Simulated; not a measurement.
## TiBr$_{3}$: settings compared

Launch command:

```bash
dft run input.yaml --threads 1 --pin off --max-ram 2560MiB --backend cpu --events-out ev --progress --plain --runs-dir out
```

Input:

```yaml
crystal:
  lattice:
    - [6.48337, 0.0, 0.0]
    - [3.236962, 5.63379, 0.0]
    - [3.223115, 1.875918, 6.278887]
  atoms:
    - { symbol: Br, position: [0.0811, 0.9236, 0.7583] }
    - { symbol: Br, position: [0.9189, 0.0764, 0.2417] }
    - { symbol: Br, position: [0.2616, 0.4197, 0.2432] }
    - { symbol: Br, position: [0.7384, 0.5803, 0.7568] }
    - { symbol: Ti, position: [0.337, 0.8255, 0.9986] }
    - { symbol: Ti, position: [0.663, 0.1745, 0.0014] }
    - { symbol: Br, position: [0.5758, 0.7632, 0.2417] }
    - { symbol: Br, position: [0.4242, 0.2368, 0.7583] }
kpoints:
  mp_grid: { grid: [4, 4, 3], shift: [0.0, 0.5, 0.5] }
magnetization:
  spin_polarized: false
scf:
  occupations: { method: fermi_dirac }
hamiltonian:
  pseudopotentials: { kind: paw }
  xc: pbesol
basis:
  ecutwfc: 420
output:
  forces: true
  stress: true
  eigenvalues: true
```

Origin of the cell: a database entry, scaled a little.

The smearing width isn't typed, so it takes its default of 0.1 eV.

Output of this run (shortened):

```
SCF iter   1: F=—  HF=-21376.121393 eV  Δρ=2.64e-3  dr2=2.17e-2
SCF iter   2: F=—  HF=-21376.122008 eV  Δρ=1.44e-3  dr2=2.78e-3
SCF iter   3: F=—  HF=-21376.121268 eV  Δρ=4.84e-4  dr2=4.44e-4
SCF iter   4: F=—  HF=-21376.121193 eV  Δρ=1.70e-4  dr2=6.27e-5
SCF iter   5: F=—  HF=-21376.121086 eV  Δρ=4.96e-5  dr2=7.11e-6
SCF iter   6: F=—  HF=-21376.121085 eV  Δρ=2.60e-5  dr2=2.31e-6
SCF iter   7: F=—  HF=-21376.121085 eV  Δρ=9.38e-6  dr2=3.23e-7
SCF iter   8: F=-21376.121085 eV  HF=-21376.121085 eV  Δρ=2.65e-6  dr2=1.20e-8
SCF 1 converged in 8 iterations: F = -21376.121085 eV  dr2 = 1.20e-8
SCF converged after 8 iterations
Free energy (F): -21376.121085 eV
Harris-Foulkes:  -21376.121085 eV  (|F-HF|=1.30e-9)
Internal energy: -21375.781102 eV  (E = F + TS)
E sigma→0 (E₀):  -21375.951093 eV
Entropy (-TS):   -0.339983 eV (-42.498 meV/atom)
Fermi energy:    5.149637 eV
--- Per-component energies (eV) ---
  E_band       = -629.263945
  E_kinetic    = 1333.390831
  E_local      = -4498.590605  (includes V_loc(G=0)·N_el)
  E_nonlocal   = 442.528614
  E_hartree    = 1681.065122
  E_xc         = -1757.603148
  E_vxc        = -859.679219  (∫ρ·V_xc dr)
  E_paw        = -15261.375067  (= ΣΔE_a)
  E_vpaw       = -409.040753  (= ΣTr[D̂ρ^β])
  E_aug_tail   = 0.000200  (compensation charges beyond the density's cutoff)
  E_ewald      = -3316.029438
  E_core_change = 0.832391  (= ΣΔE_core)
  E_smearing   = -0.339983  (= −TS)
  Σ components = -21376.121085   (vs F -21376.121085, Δ=0.00e0)
--- Forces (eV/Å), atoms counted from 1 ---
  atom   1  Br     0.156236     0.318473     0.516349
  atom   2  Br    -0.156236    -0.318473    -0.516349
  atom   3  Br     0.289515    -0.001218    -0.411899
  atom   4  Br    -0.289515     0.001218     0.411899
  atom   5  Ti     0.020998     0.064518     0.028198
  atom   6  Ti    -0.020998    -0.064518    -0.028198
  atom   7  Br    -0.197247     0.315062    -0.544066
  atom   8  Br     0.197247    -0.315062     0.544066
  max |Σ_I F_I| component: 0.00e0 eV/Å
--- Stress (GPa, compression-positive) ---
       -3.852658       0.033861      -0.128535
        0.033862      -4.126246      -0.003971
       -0.128536      -0.003971      -2.935905
  P = ⅓ Tr σ = -3.6383 GPa (-36.383 kbar)
```

The same input was run again with these changes:

1. `basis.ecutwfc` 420 → "700 eV"; `scf.convergence.dr2_threshold` default → 1.0e-08
2. `scf.eigensolver.kind` default → davidson; `hamiltonian.dispersion` default → d3bjatm
3. `scf.convergence.dr2_threshold` default → 1.0e-06

```tsv
run	end	SCF iterations	P (GPa)	max force component (eV/Å)	moment (μB)	ΔE(σ→0) (meV/atom)
base	converged	8	-3.64	0.544	–	0
1	converged	9	-3.64	0.545	–	-1.00
2	converged	8	-4.89	0.535	–	–
3	converged	7	-3.64	0.544	–	0.00
```

Energies are compared only where functional, datasets, charge and starting cell are the same.

Caveats of the base run: no moments, though an odd count or open d shells may carry them; the k mesh is coarse if the cell is a metal.

Run 3: the SCF threshold is loose for forces.

The base run ran for 11 s on 1 thread of Arm Neoverse V2, on a shared host, peak memory 0.52 GiB, from the program's own first density.
